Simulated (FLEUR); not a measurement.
Crystal: HgSe.

```
Hg Se
1.0
     0.00000    3.03900    3.03900
     3.03900    0.00000    3.03900
     3.03900    3.03900    0.00000
Hg Se
1 1
Direct
  0.99208 0.00644 0.01398
  0.78709 0.74257 0.72838
```

The cell isn't the ideal one: atoms moved at random, drawn with an rms of 0.15 Å.

```yaml
Program: FLEUR MaX-R8.1 (patched build s14)
Task: relaxation of the atoms
Functional: LDA (Wigner correlation)
Potentials_or_basis: all-electron
Basis: FLAPW
Kmax: 3.8 1/bohr
k_mesh: 4 × 4 × 4
Occupations: gaussian, width 0.05 eV
Spin: no spin polarisation
```

At the start: volume 28.07 Å³/atom.

Task: Where does the relaxation end?

Result: Over 5 steps the energy falls by 27.8 meV/atom; space group F-43m (No. 216, to 0.05 Å).

Step by step:
| step | energy change (eV) | largest force (eV/Å) |
| --- | --- | --- |
| 1 | 0.0000 | 0.6395 |
| 2 | -0.0079 | 0.5786 |
| 3 | -0.0554 | 0.0508 |
| 4 | -0.0556 | 0.0181 |
| 5 | -0.0557 | 0.0014 |

Final structure:
```cif
data_structure
_symmetry_space_group_name_H-M 'P 1'
_symmetry_Int_Tables_number 1
_cell_length_a 4.2978
_cell_length_b 4.2978
_cell_length_c 4.2978
_cell_angle_alpha 60.000
_cell_angle_beta 60.000
_cell_angle_gamma 60.000
_cell_volume 56.13
loop_
_atom_site_label
_atom_site_type_symbol
_atom_site_fract_x
_atom_site_fract_y
_atom_site_fract_z
_atom_site_occupancy
Hg1 Hg 0.01457 0.99948 0.99624 1
Se1 Se 0.76456 0.74954 0.74615 1
```

Caveat: the k mesh is coarse (spacing up to 0.45 Å⁻¹), so the values aren't converged.

Run time: the Wigner relaxation behind this (2 atoms in its input) took 12 min of wall time on one thread of Intel Xeon Platinum 8175M (Skylake/Cascade Lake). The command was `inpgen -f crystal.txt -profile fastHighL; fleur (run 5 times, once a step)`. The host was shared with other jobs, which can slow a run.
